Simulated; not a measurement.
A run of the program:

File input.yaml:

```yaml
crystal:
  lattice:
    - [2.91612407, 0.0, 0.0]
    - [0.0, 2.91612407, 0.0]
    - [0.0, 0.0, 2.91612407]
  atoms:
    - { symbol: Ru, position: [0.0, 0.0, 0.0] }
    - { symbol: Si, position: [0.5, 0.5, 0.5] }
kpoints:
  mp_grid: { grid: [9, 9, 9] }
scf:
  occupations: { method: fermi_dirac, width: 0.05 }
hamiltonian:
  xc: pbesol
  pseudopotentials: { kind: all_electron, lapw: { basis_error: 0.001 } }
  hubbard:
    sites: [{ species: Ru, l: d, u_eff: 4 }]
    double_counting: fll
    projectors: ortho-atomic
output:
  forces: true
  stress: true
  eigenvalues: true
  dos: { projected: false, de: 0.1, e_range: [-14, 8] }
```

Potentials or basis: all-electron LAPW, scalar-relativistic.

Launch:

```console
$ dft run input.yaml --threads 1 --pin off --max-ram 3072MiB --backend cpu --events-out ev --progress --plain --runs-dir out
```

Hardware: 1 thread of Arm Neoverse V1, with other jobs on the host.

Question: How long does it take, and how much memory?

Answer: Wall time 9.5 s on 1 thread of Arm Neoverse V1, with other jobs on the host, peak memory 0.29 GiB. Counts: scf iterations 8, plane waves 251, k points 35, bands 23.
